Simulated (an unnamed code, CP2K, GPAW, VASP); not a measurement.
**One calculation of SiRu, 4 ways**

```xyz
2
Lattice="2.9161 0.0000 0.0000 0.0000 2.9161 0.0000 0.0000 0.0000 2.9161" Properties=species:S:1:pos:R:3 pbc="T T T"
Ru    0.0000    0.0000    0.0000
Si    1.4581    1.4581    1.4581
```

The cell comes from a database or a generator and needn't be the stable form of this composition.

Alike in all runs: task single point; functional LDA; k mesh 9 × 9 × 9; occupations gaussian, width 0.05 eV; no spin polarisation; no spin-orbit coupling. LDA stands for any of its common fits. Pressure is positive in compression and, in plane waves, holds the error of the finite cutoff.

```
                                                         program and potentials  plane-wave cutoff (eV)                                                  notes  pressure (GPa)
CP2K, GTH_POTENTIALS Ru GTH-PADE-q16, Si GTH-PADE-q4; TZVP-MOLOPT-PBE-GTH basis                       -  atomic basis; 10 valence electrons an atom on average           -5.58
     GPAW, the program's PAW data sets (release 1.2.1) made for this functional                     600                10 valence electrons an atom on average           -5.28
                                unnamed, all-electron LAPW, scalar-relativistic                       -                                                      -           -6.14
                                          VASP, LDA PAW files Ru_pv, Si, 520 eV                     520                 9 valence electrons an atom on average           -5.47
```

The pressure spans -6.14 (unnamed code, all-electron LAPW, scalar-relativistic) to -5.28 GPa (GPAW, the program's PAW data sets (release 1.2.1) made for this functional), with all-electron results at -6.14. Rows in atomic bases carry the error of their basis and grid, which can be large.

Differences between rows come from potentials, basis sets and numerical settings, since the functional is the same but for its coding. Runs on potential files found faulty are left out.

All four runs give a negative pressure, so at this volume the CsCl-type cell is stretched relative to its LDA equilibrium and would contract on relaxation. The origin of the cell isn't given beyond a database or a generator, so the pressure alone doesn't show why it is stretched. One possibility is that the cell stems from experiment or from a gradient-corrected functional, both of which usually give larger volumes than LDA.

The sign is secure, since the spread between programs is small beside the pressure itself. The three pseudopotential and PAW results all show a weaker tendency to contract than the all-electron one, but the number of valence electrons doesn't order them: VASP, with the smaller valence space, lies between GPAW and CP2K. Treating more semicore electrons explicitly thus doesn't by itself bring the pressure closer to the all-electron value. Nothing here bears on the competition with the FeSi-type structure, which RuSi also adopts, as that would need relaxed energies of both phases.

How long it took:

|  | CP2K | GPAW | unnamed code | VASP |
| --- | --- | --- | --- | --- |
| wall time | - | - | 2.9 s | - |
| run on | 1 thread | 1 thread | 1 thread | 1 core |
| processor | AMD EPYC 7R43 (Zen 3) | Arm Neoverse V1 | AMD EPYC 9R45 (Zen 5) | Intel Xeon Platinum 8559C (Emerald Rapids) |
| launch command | `OMP_NUM_THREADS=1 cp2k.psmp -i siru_scf.inp -o siru_scf.out` | `OMP_NUM_THREADS=1 python run.py` | `dft run input.yaml --threads 1 --pin off --max-ram 3072MiB --backend cpu --events-out ev --progress --plain --runs-dir out` | `mpirun -np 1 vasp_std > vasp.out` |

Each run was timed once on a shared host, so it is rough. A run may also have computed things that aren't shown. The unnamed code was a development build.
